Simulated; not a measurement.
CaFe2As2:

```
As Fe Ca
1.0
     0.00000    2.74760    5.90119
     2.74400    0.00000    5.90119
     2.74400    2.74760    0.00000
As Fe Ca
2 2 1
Direct
  0.12376 0.12376 0.87624
  0.87624 0.87624 0.12376
  0.75000 0.75000 0.75000
  0.25000 0.25000 0.25000
  0.50000 0.50000 0.50000
```

The cell is a database's computed one.

Base run:

```yaml
Program: an electronic-structure code
Functional: PBEsol
Potentials_or_basis: built-in PAW
Cutoff: "420 eV (not typed: the program's choice for these potentials)"
k_mesh: 6 × 6 × 6
Occupations: fermi-dirac, width 0.05 eV
Spin: collinear spin, ferromagnetic start
Starting_moments: "[0.0, 0.0, 3.0, 3.0, 0.0] μB"
Fixed_moment: 6 μB
```

Its results: pressure -2.9 GPa; site moments As +0.05; Fe +2.71; Ca +0.08 μB; largest force 0.144 eV/Å.

Question: After a change of settings the same cell gave: pressure -11.8 GPa; site moments As -0.05; Fe +0.81; Ca -0.00 μB; largest force 2.400 eV/Å. Which change was it?
A. fixed moment from 6 μB to 1.5 μB; moments at the start from [0.0, 0.0, 3.0, 3.0, 0.0] to [0.0, 0.0, 0.75, 0.75, 0.0]
B. fixed moment from 6 μB to 4.5 μB; moments at the start from [0.0, 0.0, 3.0, 3.0, 0.0] to [0.0, 0.0, 2.25, 2.25, 0.0]
C. fixed moment from 6 μB to 9 μB; moments at the start from [0.0, 0.0, 3.0, 3.0, 0.0] to [0.0, 0.0, 4.5, 4.5, 0.0]
D. fixed moment from 6 μB to 12 μB; moments at the start from [0.0, 0.0, 3.0, 3.0, 0.0] to [0.0, 0.0, 6.0, 6.0, 0.0]

Answer: A.

Caveats: the total moment is fixed, so each spin has its own Fermi level; only a ferromagnetic start was run, and an antiferromagnetic order may lie lower in energy; the PAW data sets come from PBE, with cores solved anew for the run's functional, which leaves a small shift of forces and pressure; the thresholds are loose for stress; forces of over 1 eV/Å show positions far from the minimum, so gaps and moduli don't describe the material at rest (some runs).

Time and hardware: 7 timed runs behind this (PBEsol single point; inputs of 5 atoms) took 11 to 22 s of wall time each (median 15 s), on 2 threads of Intel Xeon Platinum 8375C (Ice Lake). Launch command: `dft run input.yaml --threads 2 --pin off --max-ram 5632MiB --backend cpu --events-out ev --progress --plain --runs-dir out`. The hosts were shared, and the program was a development build.
